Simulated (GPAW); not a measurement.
# SnS (Cmcm) in GPAW: dielectric tensor with PBEsol

Aim: the dielectric tensor of SnS with PBEsol.

Everything below comes from runs of GPAW 26.7.0. Logs are shortened: lines on timing, memory, paths and dates and some standing lists are left out, and cuts for length are marked. The log counts tension as positive stress, the text compression.

## (1) The crystal as given

The structure is orthorhombic, space group Cmcm (No. 63). Conventional cell: a = 4.148 Å, b = 11.480 Å, c = 4.177 Å, α = 90.00°, β = 90.00°, γ = 90.00°. Sn (site symmetry m2m) is surrounded by 5 S at 2.63 to 2.96 Å. S (site symmetry m2m) has 5 Sn at 2.63 to 2.96 Å as nearest neighbours.

Measurements of this composition are mostly on another form, of space group No. 62.

## (2) Dielectric tensor, PBEsol

Contents of run.py:

```python
import numpy as np
from ase import Atoms
from ase.dft.bandgap import bandgap
from ase.io import write
from gpaw import GPAW, PW, setup_paths
from gpaw.response.df import DielectricFunction

setup_paths.insert(0, '.')

atoms = Atoms(['Sn', 'Sn', 'S', 'S'],
              cell=[[2.074, -5.74, 0.0],
                    [2.074, 5.74, 0.0],
                    [0.0, 0.0, 4.177]],
              scaled_positions=[[0.12, 0.88, 0.75],
                                [0.88, 0.12, 0.25],
                                [0.349, 0.651, 0.75],
                                [0.651, 0.349, 0.25]],
              pbc=True)

calc = GPAW(mode=PW(450),
            xc='PBEsol',
            kpts={'size': (6, 6, 5), 'gamma': True},
            occupations={'name': 'fermi-dirac', 'width': 0.001},
            nbands=33,
            convergence={'density': 1e-06},
            maxiter=150,
            txt='gpaw.txt')
atoms.calc = calc
energy = atoms.get_potential_energy()
calc.write('gs.gpw')
write('result.traj', atoms)
print(f'Energy: {energy:.6f} eV')
print('Fermi level:', round(calc.get_fermi_level(), 4), 'eV')
print(f'Gap: {bandgap(calc)[0]:.4f} eV, direct: {bandgap(calc, direct=True)[0]:.4f} eV')

for size in [(5, 5, 5), (7, 7, 7)]:
    name = 'x'.join(str(n) for n in size)
    dense = calc.fixed_density(kpts={'size': size, 'gamma': True},
                               nbands=66, convergence={'bands': 60, 'eigenstates': 1e-7},
                               update_fermi_level=True, txt=f'dense-{name}.txt')
    dense.write(f'{name}.gpw', mode='all')
    df = DielectricFunction(f'{name}.gpw', frequencies=np.array([0.0]), hilbert=False, eta=0.001,
                            ecut=80, nbands=60, intraband=False, txt=f'df-{name}.txt')
    for xc in ['RPA', 'ALDA_X', 'ALDA']:
        for direction in ['x', 'y', 'z', [0, 1, 1], [1, 0, 1], [1, 1, 0]]:
            e0, e = df.get_macroscopic_dielectric_constant(xc=xc, direction=direction)
            print(f'{name} {xc} {direction}: {e0:.4f} without, {e:.4f} with local fields')
```

Potentials or basis: PAW data sets generated in the run's folder for this functional, pw.

The run is started by

```sh
$ gpaw-setup -f PBEsol S Sn
$ OMP_NUM_THREADS=1 python run.py
```

gpaw.txt:

```text
__  _  _
 | _ |_)|_||  |
 |__||  | ||/\| - 26.7.0

Input parameters:
  mode=PW(ecut=450.00000000000006),
  convergence={'density': 1e-06},
  kpts=MonkhorstPack(size=(6, 6, 5), gamma=True),
  maxiter=150,
  nbands=33,
  occupations=Occupations(name='fermi-dirac', width=0.001),
  xc=XC(name='PBEsol')

Diagonalizing LCAO Hamiltonian
Converting LCAO to pw mode

             Sn
           S

         S
       Sn

Atoms  # Å, Bohr magnetons
|   | symbol |        x |         y |        z |    initial magnetic moments |
|---|--------|----------|-----------|----------|-----------------------------|
| 0 |     Sn | 2.074000 |  4.362400 | 3.132750 | ( 0.0000,  0.0000,  0.0000) |
| 1 |     Sn | 2.074000 | -4.362400 | 1.044250 | ( 0.0000,  0.0000,  0.0000) |
| 2 |      S | 2.074000 |  1.733480 | 3.132750 | ( 0.0000,  0.0000,  0.0000) |
| 3 |      S | 2.074000 | -1.733480 | 1.044250 | ( 0.0000,  0.0000,  0.0000) |

Unit cell  # Å
| periodic |        x |         y |        z |  lengths |     angles |
|----------|----------|-----------|----------|----------|------------|
|      yes | 2.074000 | -5.740000 | 0.000000 | 6.103202 |  90.000000 |
|      yes | 2.074000 |  5.740000 | 0.000000 | 6.103202 |  90.000000 |
|      yes | 0.000000 |  0.000000 | 4.177000 | 4.177000 | 140.267987 |

Number of symmetries: 4
Symmetry operations  # r_c * U_cc + t_c -> r_c
|   | kind |            matrix            |
|---|------|------------------------------|
| 0 |  E   |  1, 0, 0,  0, 1, 0,  0, 0, 1 |
| 1 |  C2  |  0, 1, 0,  1, 0, 0,  0, 0,-1 |
| 2 |  σ   |  0,-1, 0, -1, 0, 0,  0, 0, 1 |
| 3 |  i   | -1, 0, 0,  0,-1, 0,  0, 0,-1 |

BZ-sampling:
  Number of BZ points: 180
  Number of IBZ points: 55

  Monkhorst-Pack size: [6, 6, 5]
  Monkhorst-Pack shift: [0.08333333333333333, 0.08333333333333333, 0.0]

K-points  # in reciprocal-cell coordinates
|     |                                coordinates |     weight |
|-----|--------------------------------------------|------------|
|   0 | (  0.00000000,   0.00000000,   0.00000000) | 0.00555556 |
|   1 | (  0.00000000,   0.00000000,   0.20000000) | 0.01111111 |
|   2 | (  0.00000000,   0.00000000,   0.40000000) | 0.01111111 |
|   3 | (  0.16666667,  -0.16666667,  -0.40000000) | 0.01111111 |
|   4 | (  0.16666667,  -0.16666667,  -0.20000000) | 0.01111111 |
|   5 | (  0.16666667,  -0.16666667,   0.00000000) | 0.01111111 |
|   6 | (  0.16666667,  -0.16666667,   0.20000000) | 0.01111111 |
|   7 | (  0.16666667,  -0.16666667,   0.40000000) | 0.01111111 |
|   8 | (  0.16666667,   0.00000000,  -0.40000000) | 0.02222222 |
|   9 | (  0.16666667,   0.00000000,  -0.20000000) | 0.02222222 |
| ... |                                            |            |
|  54 | (  0.50000000,   0.50000000,   0.40000000) | 0.01111111 |

Plane wave coefficients: 2171
Cutoff: 450.00000000000006 eV

Spin-components: 1 (collinear spins)
Bands:           33
Projectors:      22
Spin-degeneracy: 2
Datatype:        complex128

Parallelization:
  kpt:    1
  domain: 1
  band:   1

Density:
  Valence electrons: 40.0
  Components: 1
  Grid points: [30 30 21]
  Charge: 0.0  # |e|

Potential:
  Grid points: [30 30 21]

species:
  Sn:
    name:    Tin
    Z:       50.0
    valence: 14
    core:    36
    charge:  0.0  # [|e|]
    compensation charges:
      type: gauss
      rc: 0.38  # [Å]
      lmax: 2
    cutoffs:
      filter: 2.23  # [Å]
      core: 2.35  # [Å]
    projectors
    | kind |    occ | energy [eV] | rcut [Å] |
    |------|--------|-------------|----------|
    |   5s |  2.000 |     -10.584 |    1.201 |
    |   5p |  2.000 |      -3.711 |    1.270 |
    |   4d | 10.000 |     -25.798 |    1.185 |
    |    s |        |      16.628 |    1.201 |
    |    p |        |      23.501 |    1.270 |
    |    d |        |       1.413 |    1.185 |

    Using partial waves for Sn as LCAO basis

  S:
    name:    Sulfur
    Z:       16.0
    valence: 6
    core:    10
    charge:  0.0  # [|e|]
    compensation charges:
      type: gauss
      rc: 0.24  # [Å]
      lmax: 2
    cutoffs:
      filter: 1.77  # [Å]
      core: 1.66  # [Å]
    projectors
    | kind |    occ | energy [eV] | rcut [Å] |
    |------|--------|-------------|----------|
    |   3s |  2.000 |     -17.192 |    0.974 |
    |   3p |  4.000 |      -6.978 |    0.979 |
    |    s |        |      10.020 |    0.974 |
    |    p |        |      20.234 |    0.979 |
    |    d |        |       0.000 |    0.900 |

    Using partial waves for S as LCAO basis

Reference energy: -357552.205351  # eV

eigensolver:
  PPCG
  Converge bands: occupied
  niter=2

density mixing:
  MSR1-Mixer
  Pratt-step length: 0.05
  Maximum mixing coefficient: 0.75
  Old densities: 10
  SVD Regularization: 0.005
  Good broyden scale: 1.0
  Trust region scale: 1.0
  Backstep threshold: 4.0
  History deletion threshold: 6.0
  Fourier metric: weight=20.0, sigma=0.015

occupation numbers:
  Fermi-Dirac:
    width: 0.0010  # eV

poisson solver:
  ecut: 3600.0000000000005  # eV

xc functional:
  name: PBEsol with 2 nearest neighbor stencil

convergence criteria:
- Maximum integral of absolute [dens]ity change: 1e-06 electrons / valence electron
- Maximum [total energy] change in last 3 cyles: 0.0005 eV / valence electron
- Maximum integral of absolute [eigenst]ate change: 4e-08 eV^2 / valence electron
maximum number of iterations: 150

SCF iterations
|iter     | |      energy | eigst |  dens |
|---------|-|-------------|-------|-------|
|iter:   1| |  -19.926151 | -0.06 |       |
|iter:   2| |  -19.789901 | -1.94 | -1.24 |
|iter:   3| |  -19.324720 | -1.95 | -1.29 |
|iter:   4| |  -19.318874 | -3.06 | -1.85 |
|iter:   5| |  -19.316895c| -3.81 | -2.24 |
|iter:   6| |  -19.316718c| -4.68 | -2.63 |
|iter:   7| |  -19.316728c| -6.08 | -3.40 |
|iter:   8| |  -19.316728c| -7.33 | -3.99 |
|iter:   9| |  -19.316729c| -7.89c| -4.73 |
|iter:  10| |  -19.316729c| -8.22c| -5.32 |
|iter:  11| |  -19.316729c| -8.68c| -6.18c|

Converged in 11 steps
Energy contributions relative to reference atoms: (reference = -357552.205351)

Energy contributions:
  Kinetic:          13.565690
  Coulomb:         -15.970893
  Zero:              0.120672
  External:          0.000000
  Xc:              -17.032197
  Entropy:          -0.000000
  Spinorbit:         0.000000
  ----------------------------
  Free energy:     -19.316729
  Extrapolated:    -19.316729

dipole moment: (0.000006, -0.000000, 0.000006)  # |e|*Ang

Fermi level: 5.967
Eigenvalues  # (at kpt = [0.000, 0.000, 0.000])
| band index |      eig [eV] | occ [0-2] |
|------------|---------------|-----------|
|          0 |       -15.754 |     2.000 |
|        ... |               |           |
|         12 |        -0.419 |     2.000 |
|         13 |        -0.148 |     2.000 |
|         14 |         0.982 |     2.000 |
|         15 |         1.980 |     2.000 |
|         16 |         2.417 |     2.000 |
|         17 |         3.266 |     2.000 |
[... 8 lines left out ...]
|         26 |        11.149 |     0.000 |
|         27 |        11.708 |     0.000 |
|        ... |               |           |
|         32 |        15.336 |     0.000 |

Gap: 0.744 eV
Transition (v -> c):
  (s=0, k=39, n=19, [0.50, 0.00, 0.00]) -> (s=0, k=52, n=20, [0.50, 0.50, 0.00])
Direct/indirect transitions are different
Direct gap: 1.160 eV
Transition at: (s=0, k=52, n=19, [0.50, 0.50, 0.00])
# Writing to gs.gpw (mode='')
```

It took 15 min on 1 thread of Arm Neoverse V2, shared host; peak memory 1.9 GiB.

Results:

- Free energy: -19.3167 eV
- Band gap on the k mesh: 0.74 eV, indirect (least direct gap 1.16 eV)
- Electronic dielectric tensor (diagonal): 18.57, 14.30, 24.06

Electronic dielectric tensor:
```
18.57  0.00  0.00
 0.00 14.30  0.00
 0.00  0.00 24.06
```

Caveat: the dielectric constant isn't converged in the k mesh; the long-wavelength limit can be off by a per cent or two; spin-orbit coupling is left out, which moves the levels of the heavy elements; an odd mesh through Γ misses points on the zone boundary, where band edges often lie; the cell was measured hot, at 905 K; the program warned that so skewed a cell can give wrong results.
